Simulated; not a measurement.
## Two inputs for LiH₆NO₆

Cell: an entry of the Crystallography Open Database (COD) whose atoms were relaxed with PBE, the cell held.

Space group Cmcm (No. 63); a = 6.8018, b = 12.7132, c = 5.9990 Å.

```
site  Wyckoff  site symmetry       x       y       z
  Li       4a          2/m..  0.0000  0.0000  0.5000
  H3       8g            ..m  0.7113  0.9185  0.7500
  H7       8g            ..m  0.6932  0.0407  0.7500
 H11       8f            m..  0.5000  0.1858  0.6200
   N       4c            m2m  0.5000  0.7236  0.7500
 O17       8g            ..m  0.7906  0.9828  0.7500
 O21       8f            m..  0.5000  0.6760  0.5667
 O25       4c            m2m  0.5000  0.1388  0.7500
 O27       4c            m2m  0.5000  0.8242  0.7500
```

One atom of each set is listed; the run and its k-mesh use a cell of 28 atoms with edges of 7.21, 7.21, 6.00 Å.

Reference run. All values are calculated (DFT, PBE, plane waves and PAW, scalar-relativistic, 420 eV cutoff, Γ-centred 4×4×4 k-points, Fermi–Dirac smearing 0.02 eV), not measured.

Task: The input is changed as follows: `basis.xc_grid`: not typed → 2. What happens to V_zz (10²¹ V/m²) and η?

Result: 

| site | V_zz reference | η reference | V_zz changed | η changed |
| --- | --- | --- | --- | --- |
| Li | 0.18 | 0.24 | 0.18 | 0.24 |
| H3 | 3.75 | 0.12 | 3.75 | 0.12 |
| H7 | 3.25 | 0.13 | 3.25 | 0.13 |
| H11 | 3.67 | 0.09 | 3.67 | 0.09 |
| N | -1.12 | 0.17 | -1.12 | 0.17 |
| O17 | -14.00 | 0.78 | -14.00 | 0.78 |
| O21 | 20.7 | 0.85 | 20.7 | 0.85 |
| O25 | -13.31 | 0.79 | -13.31 | 0.79 |
| O27 | 21.9 | 0.75 | 21.9 | 0.75 |

All printed values agree.

On the reference run: With these PAW files V_zz is typically within 2 to 3 % of all-electron values, but misses above 10 % occur on Li. The lattice is static: at room temperature water may turn and average the couplings of its hydrogen. The entry's hydrogen positions were far off; the other atoms hardly move on relaxation.

Run times: of two timed runs behind this (inputs of 28 atoms), the shorter took 44 s of wall time and the longer 3.9 min, on one thread of Arm Neoverse V1. Launch command: `dft run input.yaml --threads 1 --pin off --max-ram 3072MiB --backend cpu --events-out ev --progress --plain --runs-dir out`. The hosts were shared with other jobs. The program was a development build.
